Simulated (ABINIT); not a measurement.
# TePt (P1) in ABINIT: single point with PBEsol

Aim: the single point of TePt with PBEsol.

Everything below comes from runs of ABINIT 10.8.3 (patched build). Logs are shortened: lines on timing, memory, paths and dates and some standing lists are left out, and cuts for length are marked. The log counts tension as positive stress, the text compression.

## 1. The cell of the first run

The typed cell holds 4 atoms: a = 7.043 Å, b = 7.043 Å, c = 7.043 Å, α = 32.68°, β = 32.68°, γ = 32.68°.

## 2. Single point, PBEsol (atoms moved at random, drawn with an rms of 0.05 Å)

Input file run.abi:

```
# Pseudopotentials
pp_dirpath "./"
pseudos "Pt.GGA_PBE-JTH.xml, Te.GGA_PBE-JTH.xml"

# Structure
acell 3*1.0
rprim
     3.7446172764     2.1619557926    12.5875289819
    -3.7446172764     2.1619557926    12.5875289819
     0.0000000000    -4.3239115851    12.5875289819
ntypat 2
znucl 78 52
natom 4
typat 1 1 2 2
xred
     0.1263410000     0.1369850000     0.1219410000
     0.8594590000     0.8866000000     0.8683810000
     0.4056150000     0.3988250000     0.4023400000
     0.5942080000     0.5959580000     0.5999930000
chkprim 0
chksymtnons 0
tolsym 1.0e-6

# Plane-wave basis
ecut 16.0
pawecutdg 32.0
pawxcdev 0

# k points
kptopt 1
ngkpt 8 8 8
nshiftk 1
shiftk 0.0 0.0 0.0

# Exchange and correlation
ixc -116133

# Bands and occupations
nband 20
occopt 3
tsmear 0.00183747

# SCF cycle
nstep 100
tolvrs 1.0e-9

# Output
iomode 3
prtwf 0
prtden 0
prteig 0
prtebands 0
```

Potentials or basis: JTH PAW PBE v2.0.

The run is started by

```sh
> abinit run.abi > log 2>&1
```

run.abo:

```text
.Version 10.8.3 of ABINIT
 Symmetries : space group P1 (#  1); Bravais aP (primitive triclinic)
================================================================================
 Values of the parameters that define the memory need of the present run
     intxc =       0    ionmov =       0      iscf =      17    lmnmax =      18
     lnmax =       6     mgfft =      48  mpssoang =       3    mqgrid =    3001
     natom =       4  nloc_mem =       2    nspden =       1   nspinor =       1
    nsppol =       1      nsym =       1    n1xccc =       1    ntypat =       2
    occopt =       3   xclevel =       2
       mpw =        1886          nfft =      110592          nkpt =         260
 PAW method is used; the additional fine FFT grid is defined by:
   mgfftf=        72    nfftf =    373248
================================================================================
================================================================================

--------------------------------------------------------------------------------
------------- Echo of variables that govern the present computation ------------
--------------------------------------------------------------------------------
 -outvars: echo values of preprocessed input variables --------
            acell      1.0000000000E+00  1.0000000000E+00  1.0000000000E+00 Bohr
              amu      1.95080000E+02  1.27600000E+02
          chkprim           0
      chksymtnons           0
             ecut      1.60000000E+01 Hartree
                       outvar_i_n : Printing only first  50 k-points.
              ixc     -116133
                       outvar_i_n : Printing only first  50 k-points.
         kptrlatt        8    0    0      0    8    0      0    0    8
          kptrlen      5.99138764E+01
            natom           4
            nband          20
            ngfft          48      48      48
          ngfftdg          72      72      72
             nkpt         260
            nstep         100
             nsym           1
           ntypat           2
                       prtocc : prtvol=0, do not print more k-points.
           occopt           3
        pawecutdg      3.20000000E+01 Hartree
         pawxcdev           0
           prtden           0
        prtebands           0
           prteig           0
            prtwf           0
            rprim      3.7446172764E+00  2.1619557926E+00  1.2587528982E+01
                      -3.7446172764E+00  2.1619557926E+00  1.2587528982E+01
                       0.0000000000E+00 -4.3239115851E+00  1.2587528982E+01
          spgroup           1
           tolsym      1.00000000E-06
           tolvrs      1.00000000E-09
           tsmear      1.83747000E-03 Hartree
            typat      1  1  2  2
           useylm           1
                       outvars : Printing only first  50 k-points.
           xangst     -2.1091789833E-02  2.2245058618E-02  2.5662763835E+00
                      -5.3781686195E-02  1.0636304814E-02  1.7414872357E+01
                       1.3454833988E-02 -2.7457383526E-04  8.0384019761E+00
                      -3.4677407185E-03 -1.1234646932E-02  1.1924309023E+01
            xcart     -3.9857706290E-02  4.2037068444E-02  4.8495595283E+00
                      -1.0163265750E-01  2.0099703091E-02  3.2909339271E+01
                       2.5425951307E-02 -5.1886934999E-04  1.5190378225E+01
                      -6.5530802337E-03 -2.1230405823E-02  2.2533678295E+01
             xred      1.2634100000E-01  1.3698500000E-01  1.2194100000E-01
                       8.5945900000E-01  8.8660000000E-01  8.6838100000E-01
                       4.0561500000E-01  3.9882500000E-01  4.0234000000E-01
                       5.9420800000E-01  5.9595800000E-01  5.9999300000E-01
            znucl       78.00000   52.00000

================================================================================

 chkinp: Checking input parameters for consistency.

================================================================================
== DATASET  1 ==================================================================

--- !DatasetInfo
iteration_state: {dtset: 1, }
dimensions: {natom: 4, nkpt: 260, mband: 20, nsppol: 1, nspinor: 1, nspden: 1, mpw: 1886, }
cutoff_energies: {ecut:  16.0, pawecutdg:  32.0, }
electrons: {nelect:   3.20000000E+01, charge:   0.00000000E+00, occopt:   3.00000000E+00, tsmear:   1.83747000E-03, }
meta: {optdriver: 0, ionmov: 0, optcell: 0, iscf: 17, paral_kgb: 0, }
...

 Real(R)+Recip(G) space primitive vectors, cartesian coordinates (Bohr,Bohr^-1):
 R(1)=  3.7446173  2.1619558 12.5875290  G(1)=  0.1335250  0.0770907  0.0264812
 R(2)= -3.7446173  2.1619558 12.5875290  G(2)= -0.1335250  0.0770907  0.0264812
 R(3)=  0.0000000 -4.3239116 12.5875290  G(3)=  0.0000000 -0.1541814  0.0264812
 Unit cell volume ucvol=  6.1142892E+02 bohr^3
 Angles (23,13,12)=  3.26815580E+01  3.26815580E+01  3.26815580E+01 degrees

 Coarse grid specifications (used for wave-functions):

 getcut: wavevector=  0.0000  0.0000  0.0000  ngfft=  48  48  48
         ecut(hartree)=     16.000   => boxcut(ratio)=   2.00321

 Fine grid specifications (used for densities):

 getcut: wavevector=  0.0000  0.0000  0.0000  ngfft=  72  72  72
         ecut(hartree)=     32.000   => boxcut(ratio)=   2.12473

--- Pseudopotential description ------------------------------------------------
- pspini: atom type   1  psp file is ./Pt.GGA_PBE-JTH.xml
 Pseudopotential format is: paw10
 basis_size (lnmax)=  6 (lmn_size= 18), orbitals=   0   0   1   1   2   2
 Spheres core radius: rc_sph= 2.51621648
 Shapefunction is SIN type: shapef(r)=[sin(pi*r/rshp)/(pi*r/rshp)]**2
 Radius for shape functions =  2.25451594
[... 48 lines left out ...]
  sigma(2 2)= -1.03542017E-04  sigma(3 1)= -1.44394331E-07
  sigma(3 3)= -4.80548460E-05  sigma(2 1)=  4.06040903E-06

--- !ResultsGS
iteration_state: {dtset: 1, }
comment   : Summary of ground state results
lattice_vectors:
- [  3.7446173,   2.1619558,  12.5875290, ]
- [ -3.7446173,   2.1619558,  12.5875290, ]
- [  0.0000000,  -4.3239116,  12.5875290, ]
lattice_lengths: [  13.30947,   13.30947,   13.30947, ]
lattice_angles: [ 32.682,  32.682,  32.682, ] # degrees, (23, 13, 12)
lattice_volume:   6.1142892E+02
convergence: {deltae:  2.231E-12, res2:  1.595E-11, residm:  3.832E-04, diffor: null, }
etotal    :  -7.08525758E+01
entropy   :   0.00000000E+00
fermie    :  -7.63985421E-02
cartesian_stress_tensor: # hartree/bohr^3
- [ -1.13890223E-04,   4.06040903E-06,  -1.44394331E-07, ]
- [  4.06040903E-06,  -1.03542017E-04,  -8.18830611E-06, ]
- [ -1.44394331E-07,  -8.18830611E-06,  -4.80548460E-05, ]
pressure_GPa:   2.6036E+00
xred      :
- [  1.2634E-01,   1.3698E-01,   1.2194E-01, Pt]
- [  8.5946E-01,   8.8660E-01,   8.6838E-01, Pt]
- [  4.0562E-01,   3.9882E-01,   4.0234E-01, Te]
- [  5.9421E-01,   5.9596E-01,   5.9999E-01, Te]
cartesian_forces: # hartree/bohr
- [  2.97738871E-03,  -4.93996338E-03,   1.62065495E-02, ]
- [  1.27931310E-02,  -3.49932887E-03,  -1.90867666E-02, ]
- [ -5.99304572E-03,   3.74970649E-03,  -1.20309671E-02, ]
- [ -9.77747400E-03,   4.68958575E-03,   1.49111842E-02, ]
force_length_stats: {min:   1.39542490E-02, max:   2.32425077E-02, mean:   1.82091020E-02, }
...

 Integrated electronic density in atomic spheres:
 ------------------------------------------------
 Atom  Sphere_radius  Integrated_density
    1        2.51622          8.70706991
    2        2.51622          8.71371329
    3        2.31107          3.10557276
    4        2.31107          3.11363420

================================================================================

 ----iterations are completed or convergence reached----

 Mean square residual over all n,k,spin=   88.565E-09; max=  38.319E-05
 reduced coordinates (array xred) for    4 atoms
       0.126341000000      0.136985000000      0.121941000000
       0.859459000000      0.886600000000      0.868381000000
       0.405615000000      0.398825000000      0.402340000000
       0.594208000000      0.595958000000      0.599993000000
 rms dE/dt=  2.0064E-01; max dE/dt=  2.9582E-01; dE/dt below (all hartree)
    1      -0.204384915103     -0.182075851551     -0.225269105295
    2       0.199999938777      0.295821398723      0.225215711147
    3       0.165859805443      0.120987181537      0.167744817852
    4      -0.161136046577     -0.234351141549     -0.167326337455

 cartesian coordinates (angstrom) at end:
    1     -0.02109178983323     0.02224505861838     2.56627638353682
    2     -0.05378168619537     0.01063630481427    17.41487235650601
    3      0.01345483398794    -0.00027457383526     8.03840197609596
    4     -0.00346774071854    -0.01123464693231    11.92430902329005

 cartesian forces (hartree/bohr) at end:
    1      0.00297738870910    -0.00493996337756     0.01620654953585
    2      0.01279313100891    -0.00349932886861    -0.01908676663746
    3     -0.00599304571703     0.00374970649199    -0.01203096709180
    4     -0.00977747400098     0.00468958575419     0.01491118419341
 frms,max,avg= 1.0687961E-02 1.9086767E-02   1.429E-06  1.889E-07 -7.186E-06 h/b

 cartesian forces (eV/Angstrom) at end:
    1      0.15310348320627    -0.25402313030389     0.83337428435597
    2      0.65784924641990    -0.17994272532562    -0.98148100260199
    3     -0.30817480145891     0.19281766037822    -0.61865720201939
    4     -0.50277792816726     0.24114819525128     0.76676392026541
 frms,max,avg= 5.4959706E-01 9.8148100E-01   7.348E-05  9.715E-06 -3.695E-04 e/A
 length scales=  1.000000000000  1.000000000000  1.000000000000 bohr
              =  0.529177210544  0.529177210544  0.529177210544 angstroms
 Fermi (or HOMO) energy (hartree) =  -0.07640   Average Vxc (hartree)=  -0.39366
 Eigenvalues (hartree) for nkpt= 260  k points:
 kpt#   1, nband= 20, wtk=  0.00195, kpt=  0.0000  0.0000  0.0000 (reduced coord)
  -0.57094   -0.51593   -0.32670   -0.28148   -0.28115   -0.25810   -0.25741   -0.23828
  -0.19246   -0.18966   -0.15566   -0.15308   -0.14261   -0.04834   -0.04772   -0.04319
  -0.02613    0.02992    0.03043    0.09093
      occupation numbers for kpt#   1
   2.00000    2.00000    2.00000    2.00000    2.00000    2.00000    2.00000    2.00000
   2.00000    2.00000    2.00000    2.00000    2.00000    0.00000    0.00000    0.00000
   0.00000    0.00000    0.00000    0.00000
 prteigrs : prtvol=0 or 1, do not print more k-points.

--- !EnergyTerms
iteration_state     : {dtset: 1, }
comment             : Components of total free energy in Hartree
kinetic             :  2.05042391371894E+01
hartree             :  1.68664623731488E+01
xc                  : -1.37924591766809E+01
Ewald energy        : -6.33815240439691E+01
psp_core            :  1.48695255403230E+01
local_psp           : -4.88331560715622E+01
PAW spherical_terms :  2.91494997316123E+00
internal            : -7.08519622683897E+01
'-kT*entropy'       : -6.13086306846972E-04
total_energy        : -7.08525753546966E+01
total_energy_eV     : -1.92799679449912E+03
...

--- !EnergyTermsDC
iteration_state     : {dtset: 1, }
comment             : '"Double-counting" decomposition of free energy'
band_energy         : -7.82152042024435E+00
Ewald energy        : -6.33815240439691E+01
psp_core            :  1.48695255403230E+01
xc_dc               : -1.79730597319088E+01
PAW spherical_terms :  3.45461589814560E+00
internal            : -7.08519627576537E+01
'-kT*entropy'       : -6.13086306846972E-04
total_energy_dc     : -7.08525758439606E+01
total_energy_dc_eV  : -1.92799680781267E+03
...

--- !EnergyTermsWithPAWCore
iteration_state     : {dtset: 1, }
comment             : 'Components of total free energy, including PAW core contributions'
Total energy        : -5.04008364875567E+04
Total energy DC     : -5.04008364880459E+04
Total energy (eV)   : -1.37147662878344E+06
Total energy DC (eV): -1.37147662879675E+06
...

 Cartesian components of stress tensor (hartree/bohr^3)
  sigma(1 1)= -1.13890223E-04  sigma(3 2)= -8.18830611E-06
  sigma(2 2)= -1.03542017E-04  sigma(3 1)= -1.44394331E-07
  sigma(3 3)= -4.80548460E-05  sigma(2 1)=  4.06040903E-06

-Cartesian components of stress tensor (GPa)         [Pressure=  2.6036E+00 GPa]
- sigma(1 1)= -3.35076603E+00  sigma(3 2)= -2.40908283E-01
- sigma(2 2)= -3.04631132E+00  sigma(3 1)= -4.24822788E-03
- sigma(3 3)= -1.41382238E+00  sigma(2 1)=  1.19461358E-01

== END DATASET(S) ==============================================================
================================================================================

 -outvars: echo values of variables after computation  --------
            acell      1.0000000000E+00  1.0000000000E+00  1.0000000000E+00 Bohr
           etotal     -7.0852575844E+01
            fcart      2.9773887091E-03 -4.9399633776E-03  1.6206549536E-02
                       1.2793131009E-02 -3.4993288686E-03 -1.9086766637E-02
                      -5.9930457170E-03  3.7497064920E-03 -1.2030967092E-02
                      -9.7774740010E-03  4.6895857542E-03  1.4911184193E-02
            rprim      3.7446172764E+00  2.1619557926E+00  1.2587528982E+01
                      -3.7446172764E+00  2.1619557926E+00  1.2587528982E+01
                       0.0000000000E+00 -4.3239115851E+00  1.2587528982E+01
           strten     -1.1389022263E-04 -1.0354201720E-04 -4.8054845989E-05
                      -8.1883061069E-06 -1.4439433088E-07  4.0604090338E-06
           xangst     -2.1091789833E-02  2.2245058618E-02  2.5662763835E+00
                      -5.3781686195E-02  1.0636304814E-02  1.7414872357E+01
                       1.3454833988E-02 -2.7457383526E-04  8.0384019761E+00
                      -3.4677407185E-03 -1.1234646932E-02  1.1924309023E+01
             xred      1.2634100000E-01  1.3698500000E-01  1.2194100000E-01
                       8.5945900000E-01  8.8660000000E-01  8.6838100000E-01
                       4.0561500000E-01  3.9882500000E-01  4.0234000000E-01
                       5.9420800000E-01  5.9595800000E-01  5.9999300000E-01
 Calculation completed.
```

It took 17 min on 1 thread of Intel Xeon Platinum 8488C (Sapphire Rapids), shared host; peak memory 0.52 GiB.

What came out:

```
Free energy            : -1927.9968 eV
Pressure               : 2.6 GPa
Largest force          : 1.195 eV/Å
Band gap on the k mesh : none (metal or under the smearing width)
```

Forces in eV/Å, atoms in the order of the input:
```
Pt   0.153 -0.254  0.833
Pt   0.658 -0.180 -0.981
Te  -0.308  0.193 -0.619
Te  -0.503  0.241  0.767
```

Caveat: the PAW data sets were made with another functional, which shifts forces and pressure a little; the atomic spheres overlap. The run has no spin-orbit coupling, so splittings on Pt, Te are missing.
